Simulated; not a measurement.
**NbP (I4_1md): a single-point run**

The task is a single-point run on NbP (I4_1md). The structure is shown as the input types it.

Method: DFT PBE, scalar-relativistic, plane waves, PAW.

3 further runs of the same task are left out: 2 that didn't finish, 1 set aside as unsound or not needed. Runs told in other sessions of the task aren't counted.

### Step 1. The system as given

It takes space group I4_1md (No. 109, tetragonal). The conventional cell has a = 3.346 Å, b = 3.346 Å, c = 11.435 Å, α = 90.00°, β = 90.00°, γ = 90.00°. Nb (site symmetry 2mm) is surrounded by 6 P at 2.54 to 2.55 Å. Around P (site symmetry 2mm) lie 6 Nb at 2.54 to 2.55 Å.

As a file:

```cif
data_structure
_symmetry_space_group_name_H-M 'I4_1md'
_symmetry_Int_Tables_number 109
_cell_length_a 3.3462
_cell_length_b 3.3462
_cell_length_c 11.4348
_cell_angle_alpha 90.000
_cell_angle_beta 90.000
_cell_angle_gamma 90.000
_cell_volume 128.04
loop_
_atom_site_label
_atom_site_type_symbol
_atom_site_symmetry_multiplicity
_atom_site_Wyckoff_symbol
_atom_site_fract_x
_atom_site_fract_y
_atom_site_fract_z
_atom_site_occupancy
Nb1 Nb 4 a 0.50000 0.50000 0.75001 1
P1 P 4 a 0.00000 0.00000 0.83262 1
```

### Step 2. The calculation

Input file input.yaml:

```yaml
crystal:
  lattice:
    - [-1.6731146522, 1.6731146522, 5.717413033]
    - [1.6731146522, -1.6731146522, 5.717413033]
    - [1.6731146522, 1.6731146522, -5.717413033]
  atoms:
    - { symbol: Nb, position: [0.5000094769, 0.5000094769, 0.0] }
    - { symbol: Nb, position: [0.2500094769, 0.7500094769, 0.5] }
    - { symbol: P, position: [0.0826190931, 0.0826190931, 0.0] }
    - { symbol: P, position: [0.8326190931, 0.3326190931, 0.5] }
basis:
  ecutwfc: 420
  ecutrho_ratio: 4
kpoints:
  mp_grid: { grid: [14, 14, 14] }
hamiltonian:
  xc: pbe
scf:
  occupations: { method: gaussian, width: 0.05 }
  max_iter: 50
output:
  forces: true
  stress: true
magnetization:
  spin_polarized: true
  initial_magnetization: 7
```

Command:

```sh
$ dft run input.yaml --threads 4 --pin off --max-ram 7168MiB --backend cpu --events-out ev --progress --plain --runs-dir out
```

**Question.** How will this run end, and is anything wrong with its input?

The program finished normally, with warnings (seeded moment not kept). Its log warns: «the starting moments were not kept: the SCF closed with an absolute magnetisation of 1.6e-6 μB, where they sum to 7 μB in size (4 sites) ...»

In the input, magnetization.spin_polarized is true; magnetization.initial_magnetization is 7. A typed moment is only a start; here the run ends at the energy of the run without it (within 1 meV an atom), so the result stands.

No remedy is needed.

Time and hardware: of two timed runs behind this (inputs of 4 atoms), the shorter took 32 s of wall time and the longer 75 s, on 4 threads of Arm Neoverse V1. For example: PBE single point, 75 s. The hosts were shared, and the program was a development build.
